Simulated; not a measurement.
**An input for Mn$_{3}$O$_{4}$**

We look at Mn$_{3}$O$_{4}$: a measured crystal structure (space group I4_1/amd), with 14 atoms per cell. Source: COD entry 1514121; the sample's temperature and pressure aren't taken into account, and it need not be the stable phase.

Level of theory: DFT, r2SCAN, PAW, plane waves, scalar-relativistic.

```yaml
crystal:
  lattice:
    - [-2.8787, 2.8787, 4.71195]
    - [2.8787, -2.8787, 4.71195]
    - [2.8787, 2.8787, -4.71195]
  atoms:
    - { symbol: Mn, position: [0.0, 0.0, 0.0], spin: 4.5 }
    - { symbol: Mn, position: [0.75, 0.25, 0.5], spin: 4.5 }
    - { symbol: Mn, position: [0.875, 0.625, 0.25], spin: 4.5 }
    - { symbol: Mn, position: [0.375, 0.625, 0.25], spin: 4.5 }
    - { symbol: Mn, position: [0.375, 0.625, 0.75], spin: 4.5 }
    - { symbol: Mn, position: [0.375, 0.125, 0.75], spin: 4.5 }
    - { symbol: O, position: [0.6069, 0.384, 0.2229] }
    - { symbol: O, position: [0.134, 0.4111, 0.2771] }
    - { symbol: O, position: [0.1611, 0.384, 0.7771] }
    - { symbol: O, position: [0.134, 0.8569, 0.7229] }
    - { symbol: O, position: [0.1431, 0.866, 0.2771] }
    - { symbol: O, position: [0.616, 0.3931, 0.7771] }
    - { symbol: O, position: [0.5889, 0.866, 0.7229] }
    - { symbol: O, position: [0.616, 0.8389, 0.2229] }
magnetization:
  spin_polarized: true
hamiltonian:
  xc: r2scan
  pseudopotentials: { kind: paw }
basis:
  ecutwfc: 500
kpoints:
  mp_grid: { grid: [3, 3, 4] }
scf:
  occupations: { method: gaussian, width: 0.05 }
  lower_state_search: "off"
  n_extra_bands: 2
  max_iter: 100
output:
  forces: true
  stress: true
```

A semilocal functional without U tends to delocalise d and f electrons, and can give a metal where the real compound is an insulator. Gaps of semilocal functionals run low against measured ones. Only one magnetic start was run, with no search, so the state need not be the lowest.

Launched as:
```sh
dft run input.yaml --threads 2 --pin off --max-ram 5120MiB --backend cpu --events-out ev --progress --plain --runs-dir out
```

Machine: 2 threads of Arm Neoverse V2, with other jobs on the host.

Does the program run this input?

No, it refuses it: inconsistent input (scf.n_extra_bands): n_bands = 71 cannot host the net starting moment |Σ_I m_I| = 27.0000 μB: with N_el = 138 the majority spin channel must hold (N_el + |M|)/2 = 82.5000 electrons at no more than one per band — at least 83 bands (71 bands cap the reachable moment at 2·n_bands − N_el = 4.0000 μB) [...]

What has to change?

The setting at fault is “2 bands beyond the filled ones”: with Gaussian smearing of 0.05 eV and the automatic number of bands the same cell converges in 15 iterations, ferromagnetic, site moments Mn1 3.98, Mn2 3.98, Mn3 3.36, Mn4 3.36, Mn5 3.36, Mn6 3.36 μB, total 26.00 μB per cell, a gap of 0.69 eV on the k-mesh. No help: 12 bands beyond the filled ones (refused).
